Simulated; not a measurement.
LaCu2 under changes of volume

One of the cells (20.813 Å³/atom); the others are scaled copies at fixed shape and fractional positions:

```
CELL_PARAMETERS angstrom
4.34500 0.00000 0.00000
-2.17250 3.76288 0.00000
0.00000 0.00000 3.81900
ATOMIC_POSITIONS crystal
La 0.00000 0.00000 0.00000
Cu 0.66667 0.33333 0.50000
Cu 0.33333 0.66667 0.50000
```

- Program: an electronic-structure code
- Functional: PBE
- Potentials or basis: built-in PAW
- Cutoff: 420 eV (not typed: the program's choice for these potentials)
- k mesh: 7 × 7 × 7
- Occupations: fermi-dirac, width 0.05 eV
- Spin: no spin polarisation

| volume (Å³/atom) | energy over the lowest point (meV/atom) | pressure (GPa) |
| --- | --- | --- |
| 19.564 | 22.83 | 5.6 |
| 19.981 | ? | ? |
| 20.397 | 3.38 | 2.1 |
| 20.813 | 0.00 | 0.6 |
| 21.229 | 0.31 | -0.8 |
| 21.646 | 3.95 | -2.0 |
| 22.062 | 10.60 | -3.1 |

What does the run at 19.981 Å³/atom give?

Energy over the lowest point 10.84 meV/atom; pressure 3.7 GPa.

Worked out: A Birch-Murnaghan fit of order 3 (a polynomial in V^(-2/3)) to the other rows has its minimum at 20.98 Å³/atom with B0 = V·E''(V) = 69 GPa and B' = 4.1 at fixed shape and positions, which overstates the stiffness. It gives 10.83 meV/atom at 19.981 Å³/atom, against the run's 10.84, and -dE/dV = 3.7 GPa, against 3.7.

Energies are extrapolated to zero smearing.

Run times: 7 timed runs behind this (PBE single point; inputs of 3 atoms) needed 1.8 to 3.2 s of wall time each (median 2.2 s), on 2 threads of Intel Xeon at 2.7 GHz. Launch command: `dft run input.yaml --threads 2 --pin off --max-ram 5120MiB --backend cpu --events-out ev --progress --plain --runs-dir out`. The hosts were shared, and the program was a development build.
